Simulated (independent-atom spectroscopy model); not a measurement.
# Data sheet for Cs₂TeCl₆ from an independent-atom model

Density 3.529 g/cm³ (from a cell in the Crystallography Open Database); formula mass 606 g/mol; mass fractions Cs 43.9 %, Te 21.0 %, Cl 35.1 %.

**Electron-excited X-ray lines.** Simulated for a thin foil from relativistic binary-encounter-Bethe cross sections with tabulated yields, Coster-Kronig feeding and branching; no absorption or detector response. Only a fixed set of main lines is modelled (Kα, Kβ; from Sc Lℓ, Lη, Lα, Lβ1-4,6,15, Lγ1-3; from Gd Mα and Mβ, which are rough), and Siegbahn partners within 80 eV are merged at their weighted mean. Lines under 0.5 % are left out.

Conditions: 200 keV beam, spectrum up to 40 keV.

```csv
energy (keV),assignment,relative intensity
2.622,"Cl Kα1,2",100.0
2.816,"Cl Kβ1,3",8.1
3.335,Te Lℓ,0.60
3.768,"Te Lα1,2",16.0
3.795,Cs Lℓ,1.2
4.029,Te Lβ1,7.2
4.101,"Te Lβ3,4",3.0
4.285,"Cs Lα1,2",32.2
4.302,"Te Lβ2,15",2.1
4.572,Te Lγ1,0.98
4.620,Cs Lβ1,14.4
4.690,"Cs Lβ3,4",5.7
4.829,"Te Lγ2,3",0.62
4.935,"Cs Lβ2,15",4.9
5.281,Cs Lγ1,2.2
5.549,"Cs Lγ2,3",1.3
27.202,Te Kα2,1.5
27.472,Te Kα1,2.8
30.625,Cs Kα2,2.5
30.973,Cs Kα1,4.6
30.978,"Te Kβ1,3",0.81
34.964,"Cs Kβ1,3",1.3
```

**X-ray optical constants.** Computed refractive index n = 1 − δ + iβ (Henke tables, independent atoms, no near-edge structure). The attenuation length counts photoabsorption alone, and no critical angle is given where β exceeds 0.3 δ.

```tsv
hν (eV)	δ	β	attenuation length (μm)	critical angle (°)
51.2	4.531e-02	9.456e-03	0.204	17.2
183.3	5.748e-03	1.037e-03	0.519	6.14
377	2.401e-03	1.346e-03	0.194	–
482	1.564e-03	6.595e-04	0.310	–
1253.6	3.471e-04	1.202e-04	0.655	–
1740	1.904e-04	4.254e-05	1.33	1.12
4510.8	2.802e-05	3.683e-06	5.94	0.429
6403.8	1.521e-05	2.340e-06	6.58	0.316
7610	1.101e-05	1.256e-06	10.3	0.269
17479.3	2.088e-06	5.600e-08	101	0.117
```

The total electron density is 0.926 per Å³.

**Photoelectron survey.** Simulated survey. Each area is atoms × Dirac-Hartree-Slater cross section × dipole angular factor (unpolarised light) × TPP-2M mean free path, with flat transmission and tabulated elemental binding energies, so there are no chemical shifts. The TPP-2M gap parameter is set to 0, which shortens the paths if the solid is an insulator. Listed are full shells bound by more than 14 eV, with kinetic energy above 150 eV and area above 1 % of the strongest (a doublet is listed only if both partners pass the cuts on binding and kinetic energy, and then whole if its stronger partner passes 1 %); Auger lines and the 2s levels of N, O and F are left out, and shallow levels are bands in real solids.

Conditions: photon energy 1486.7 eV, 45° between source and analyser.

```tsv
binding energy (eV)	assignment	relative intensity
18.0	Cl 3s	3.4
22.7	Cs 5s	1.1
40.4	Te 4d5/2	7.2
41.9	Te 4d3/2	5.0
77.5	Cs 4d5/2	20.6
79.8	Cs 4d3/2	14.3
103.3	Te 4p	9.6
161.3	Cs 4p3/2	15.3
169.4	Te 4s	2.6
172.4	Cs 4p1/2	7.5
200.0	Cl 2p3/2	28.4
202.0	Cl 2p1/2	14.5
232.3	Cs 4s	5.9
270.0	Cl 2s	27.4
573.0	Te 3d5/2	43.1
583.4	Te 3d3/2	29.5
726.6	Cs 3d5/2	100.0
740.5	Cs 3d3/2	68.4
820.8	Te 3p3/2	18.9
870.8	Te 3p1/2	8.6
1003.0	Cs 3p3/2	34.3
1006.0	Te 3s	4.7
1071.0	Cs 3p1/2	14.5
1211.0	Cs 3s	7.0
```

**Photon attenuation.** Computed as the mass-weighted sum of elemental attenuation coefficients from the Elam tables.

| hν (keV) | μ/ρ (cm²/g) | half-value layer (mm) | photo (%) | coherent (%) | incoherent (%) |
| --- | --- | --- | --- | --- | --- |
| 2.41 | 960.2 | 0.00205 | 99.4 | 0.6 | 0.0 |
| 10 | 130.3 | 0.0151 | 98.3 | 1.6 | 0.1 |
| 16.1 | 36.06 | 0.0545 | 96.3 | 3.5 | 0.3 |
| 20 | 20.02 | 0.0981 | 94.7 | 4.8 | 0.5 |
| 30 | 6.680 | 0.294 | 90.1 | 8.2 | 1.7 |
| 32.1 | 11.84 | 0.166 | 94.9 | 4.2 | 1.0 |
| 150 | 0.5215 | 3.77 | 71.6 | 7.2 | 21.1 |
| 200 | 0.2894 | 6.79 | 56.8 | 7.7 | 35.5 |
| 356 | 0.1262 | 15.6 | 26.3 | 5.9 | 67.8 |
| 511 | 0.09123 | 21.5 | 14.3 | 4.1 | 81.6 |
